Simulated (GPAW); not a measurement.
Here is a GPAW 26.7.0 calculation.

run.py

```python
from ase import Atoms
from ase.calculators.mixing import SumCalculator
from ase.filters import FrechetCellFilter
from ase.io import write
from ase.optimize import BFGS
from dftd4.ase import DFTD4
from gpaw import GPAW, PW, setup_paths

setup_paths.insert(0, '.')

atoms = Atoms(['F', 'Li'],
              cell=[[0.0, 2.014, 2.014],
                    [2.014, 0.0, 2.014],
                    [2.014, 2.014, 0.0]],
              scaled_positions=[[0.5, 0.5, 0.5],
                                [0.0, 0.0, 0.0]],
              pbc=True)

calc = GPAW(mode=PW(800),
            xc='PBEsol',
            kpts={'size': (11, 11, 11), 'gamma': True},
            occupations={'name': 'fermi-dirac', 'width': 0.05},
            nbands=11,
            convergence={'density': 1e-05, 'forces': 0.0001},
            maxiter=150,
            txt='gpaw.txt')
atoms.calc = SumCalculator([calc, DFTD4(method='pbesol')])
opt = BFGS(FrechetCellFilter(atoms), trajectory='relax.traj', logfile='-')
done = opt.run(fmax=0.02, steps=60)
calc.write('gs.gpw')
write('result.traj', atoms)
print('Converged:', done)
print('Cell:', atoms.cell.cellpar().round(4))
print('Volume:', round(atoms.get_volume(), 4))
print(atoms.get_scaled_positions().round(5))
```

Potentials or basis: PAW data sets generated in the run's folder for this functional, pw.

Run with:

```console
$ gpaw-setup -f PBEsol F Li
$ OMP_NUM_THREADS=1 python run.py
```

Problem. Predict the band gap on the k mesh.

Solution. 9.29 eV, direct.

Problem. Estimate the dispersion energy per atom.

Solution. -0.037 eV.

Problem. What does it give for the relaxed cell?

Solution. a = 2.806 Å, b = 2.806 Å, c = 2.806 Å, α = 60.00°, β = 60.00°, γ = 60.00°.

The path:
| step | energy change (eV) | largest force (eV/Å) | pressure (GPa) | volume (Å³) |
| --- | --- | --- | --- | --- |
| 1 | 0.0000 | 0.0000 | -3.19 | 16.34 |
| 2 | -0.0003 | 0.0000 | -2.95 | 16.28 |
| 3 | 0.0017 | 0.0000 | 0.15 | 15.61 |

Caveat: the data sets keep Ga 3d, Li 1s and Be 1s frozen, and some such compounds lay over 1.5 % in volume off other programs; the real-space grid changes only in steps as the cell moves; an odd mesh through Γ misses points on the zone boundary, where band edges often lie. A hybrid or GW would open this gap; PBEsol tends to underestimate it.

The PBEsol+D4 cell relaxation behind this (2 atoms in its input) took 68 s on one thread of Arm Neoverse V1. The host was shared with other jobs, which can slow a run.
